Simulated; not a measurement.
A crystal relaxed with r2SCAN has space group R-3m:H (No. 166) and a = 3.213 Å, c = 18.315 Å.

```
atom  site       x       y       z
   K    3a  0.0000  0.0000  0.0000
  Xx    3b  0.6667  0.3333  0.8333
   O    6c  0.0000  0.0000  0.7740
```

The r2SCAN gap is indirect, 4.18 eV (Γ to F), below the direct gap of 4.66 eV at F. With HSE06 the valence top lies at Γ and the conduction bottom at F, 5.36 eV higher; the smallest vertical gap, at F, is 5.89 eV. With PBE the valence top lies at Γ and the conduction bottom at F, 3.68 eV higher; the smallest vertical gap, at F, is 4.16 eV. Meshes: r2SCAN 10×10×10, HSE06 6×6×6, PBE 10×10×10. r2SCAN's ε∞ is 3.8 along x and y, 3.2 along z.

**Question.** Which element is Xx?
A. Lu
B. Sc
C. La
D. Y

**Answer.** B. Xx is Sc: KScO2 (R-3m) from a database structure. Around K lie 6 O at 2.70 Å; around Sc lie 6 O at 2.15 Å; around O lie 3 Sc at 2.15 Å and 3 K at 2.70 Å.

Spin-unpolarised throughout; all numbers are computed.

Timing: 8 timed runs behind this (inputs of 4 atoms) took 4.6 s to 4.8 min of wall time each (median 19 s), on 2 threads of Arm Neoverse V1. The hosts were shared with other jobs. The program was a development build.
